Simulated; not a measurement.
Charge transition levels of the Fe on the Al site in AlAs, term by term

Computed with an electronic-structure code, DFT PBE, scalar-relativistic, plane waves, PAW. Run with 420 eV cutoff, 2×2×2 k-mesh, shifted by half a step, Gaussian smearing of 0.01 eV, collinear spin.

Host crystal, relaxed:

```
Al As
1.0
     0.00000    2.86396    2.86396
     2.86396    0.00000    2.86396
     2.86396    2.86396    0.00000
Al As
1 1
Direct
  0.00000 0.00000 0.00000
  0.75000 0.75000 0.75000
```

The Fe on the Al site was set at (0.000, 0.000, 0.000) of the host cell, in a supercell of 32 sites (752 Å³), relaxed at fixed cell in each charge q. The host's Kohn–Sham gap is 1.50 eV and its static dielectric constant 11.6 (mean). For each charge: the supercell's free energy over the neutral one with q electrons exchanged at the valence band top, F(q) − F(0) + qE_v; the image-charge term; and the term that aligns the potential far from the defect with the host's.

| q | F(q) − F(0) + qE_v (eV) | image charge (eV) | alignment (eV) |
| --- | --- | --- | --- |
| +1 | -0.095 | 0.198 | 0.053 |
| 0 | 0.000 | 0.000 | 0.000 |
| -1 | 0.721 | 0.198 | -0.113 |

Q: Add the terms and find the levels between neighbouring charges, ε(q/q′) = [A(q′) − A(q)]/(q − q′), with and without the two corrections.

A: A(q): 0.156 eV for +1, 0.000 eV for 0, 0.806 eV for -1.
```json
{"level": "(+1/0)", "corrected (eV over E_v)": "-0.16", "uncorrected (eV)": "0.10"}
{"level": "(0/-1)", "corrected (eV over E_v)": "0.81", "uncorrected (eV)": "0.72"}
```

As a check, a point charge in a simple cubic cell of this volume has q²αe²/(2εL) = 0.194 q² eV (e² = 14.40 eV Å, α = 2.837, L = 9.09 Å); the shape of the real cell can change it somewhat. The term grows as q², so it pushes donor levels down and acceptor levels up. The program doubts the alignment for q = +1, -1, so levels beside it are uncertain by about that term.

Q: Which of these charges is lowest with the Fermi level at the valence band top, at mid-gap and at the conduction band bottom?

A: The line A(q) + qE_F that lies lowest gives the charge: 0 at E_F = 0.00 eV, 0 at E_F = 0.75 eV, -1 at E_F = 1.50 eV. (+1/0) falls outside this Kohn–Sham gap, so the change of charge isn't reached within it; the real gap is usually wider and may hold a localised level, while a level that comes from a carrier in the host's bands only marks the band edge and moves with it. In charge +1, -1 the cell has partly filled levels, from a carrier spread over the host's bands, a defect level that the small cell broadens into a band, or a degenerate defect level that the symmetric start can't split, so the levels beside it are doubtful. In charge +1 the extra carrier may sit in the host's bands, sampled away from their edge; a term of -0.16 eV would put the level beside it at that edge (it also undoes corrections that don't apply to a spread carrier) and isn't included above. Charges beyond those computed could lie lower near the band edges.

Q: The neutral defect forms at 2.22 eV with atoms taken from and returned to the elements. What are the formation energies at those three Fermi levels, and what share of sites would hold the defect at 1200 K with E_F at mid-gap, if the host still stood at that temperature?

A: E_f = E_f(0) + A(q) + qE_F = 2.22, 2.22, 1.52 eV. In the dilute limit the share is exp(−E_f/k_BT) = exp(−2.221/0.1034) = 4.7×10⁻¹⁰, leaving out degeneracy and vibrational entropy. Both elements stand at their elemental potentials, a limit that the host or competing compounds often put out of reach. The small cell and the narrow Kohn–Sham gap leave errors of tenths of an eV or more, which change the share by orders of magnitude.

Run times: 7 of the runs behind this took 1.9 to 57 s of wall time each (median 18 s), on 1 to 4 threads of AMD EPYC 9R14 (Zen 4) or Arm Neoverse V1 (where recorded). Among them: PBE single point, 13 s on 4 threads; PBE relaxation (3 runs), 51 to 57 s each on 4 threads. Launch command of the longest: `dft run input.yaml --threads 4 --pin off --max-ram 6144MiB --backend cpu --events-out ev --progress --plain --runs-dir out`. This isn't a like-for-like benchmark. Some machines were shared, so the times are rough. The program was a development build.
